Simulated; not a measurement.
Level of theory: DFT PBE, scalar-relativistic, plane waves, PAW. All cells share a 420 eV cutoff and Γ-centred k meshes spaced at most about 0.3 Å⁻¹ (about 0.25 or finer for metals, 2π included). No spin polarisation in the final relaxations.

These are static total energies at zero pressure.

Compare these two cells of La3AlN, each relaxed at this level.

A.

```yaml
crystal:
  lattice:
    - [3.54354, 0.00000, 0.00000]
    - [-1.77177, 3.06879, 0.00000]
    - [0.00000, 0.00000, 11.87494]
  atoms:
    - { symbol: La, position: [0.33333, 0.66667, 0.28837] }
    - { symbol: La, position: [0.33333, 0.66667, 0.71163] }
    - { symbol: La, position: [0.00000, 0.00000, 0.00000] }
    - { symbol: Al, position: [0.66667, 0.33333, 0.50000] }
    - { symbol: N, position: [0.33333, 0.66667, 0.50000] }
```

B.

```yaml
crystal:
  lattice:
    - [8.12487, 0.00000, 0.00000]
    - [-4.06243, 7.03634, 0.00000]
    - [0.00000, 0.00000, 4.02484]
  atoms:
    - { symbol: La, position: [0.83600, 0.16400, 0.50000] }
    - { symbol: La, position: [0.83600, 0.67200, 0.50000] }
    - { symbol: La, position: [0.32800, 0.16400, 0.50000] }
    - { symbol: Al, position: [0.00000, 0.00000, 0.00000] }
    - { symbol: N, position: [0.00000, 0.00000, 0.50000] }
```

Question: Which is lower in energy, and by how much?

Answer: A is lower, by 0.40 eV/atom. A has space group P-6m2 (No. 187), 25.8 Å³/atom and no gap on its mesh; B has space group P-6m2 (No. 187), 46.0 Å³/atom and no gap. Counting Al or La atoms around N (for each partner element, those within 1.25 times its shortest distance or 1.15 times the sum of covalent radii, where it is the nearest in units of that sum or under 1.3; a plus sign parts groups by distance over the sum of covalent radii), A has N 2+3 and B has N 3+2. The denser one is the lower, and pressure would at first widen the difference. In A, La on a site of symmetry 3m has 1 N at 2.51 Å, 3 Al at 3.24 Å, 6 La at 3.54 Å and 3 La at 3.99 Å; Al is surrounded by 3 N at 2.05 Å and 6 La at 3.24 Å; N has 3 Al at 2.05 Å and 2 La at 2.51 Å; 1 more site not described. In B, La has 1 N at 2.31 Å, 2 Al at 3.06 Å and 6 La at 4.00–4.13 Å; around Al lie 2 N at 2.01 Å and 6 La at 3.06 Å; around N lie 2 Al at 2.01 Å and 3 La at 2.31 Å. Both come from invented guesses. A third cell relaxed alike, in Pm-3m (a Materials Project cell), lies 0.43 eV/atom below the lower of the two.

A magnetic state wasn't ruled out in cells without spin, among them P-6m2 at 25.8 Å³/atom, P-6m2 at 46.0 Å³/atom. Cells relaxed within their symmetry can be saddle points.

Run times: 3 of the runs behind this (PBE cell relaxation; inputs of 5 atoms) needed 2.2 to 8.1 min of wall time each, on one thread of Intel Xeon at 2.5 GHz (Skylake/Cascade Lake). Launch command: `dft run input.yaml --threads 1 --pin off --max-ram 2560MiB --backend cpu --events-out ev --progress --plain --runs-dir out`. The hosts were shared with other jobs. The program was a development build.
